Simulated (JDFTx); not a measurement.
The system is Th.

```
CELL_PARAMETERS angstrom
-2.05500 2.05500 2.05500
2.05500 -2.05500 2.05500
2.05500 2.05500 -2.05500
ATOMIC_POSITIONS crystal
Th 0.00000 0.00000 0.00000
```

This isn't the form of Th at room conditions, which is fcc.

Base run:

```yaml
Program: JDFTx 1.7.0 (patched build)
Functional: revPBE
Potentials_or_basis: unnamed-code-NC-SR-PBE with smoothed tails
Cutoff: 952 eV
Density_cutoff: 3810 eV
k_mesh: 9 × 9 × 9
Occupations: fermi-dirac, width 0.05 eV
Spin: no spin polarisation
```

Its results: band gap on the k mesh none (metal or under the smearing width); pressure -2.4 GPa.

Problem. The run is repeated on the same cell with these changes: functional from revPBE to AM05. What comes out?

Solution. Band gap on the k mesh none (metal or under the smearing width); pressure -6.1 GPa.

AM05 binds more tightly than revPBE, so the same cell stands under less pressure.

Caveats: the empty levels aren't tightly converged; the potentials were made for another functional, which shifts forces and pressure; spin-orbit coupling is left out, which moves the levels of the heavy elements.

Wall times: revPBE single point, 3.8 min; AM05 single point, 3.8 min. They ran on one thread of Arm Neoverse N1. Launch command: `jdftx -c 1 -i Th.in -o Th.out`. This isn't a like-for-like benchmark. The hosts were shared, so the times are rough.
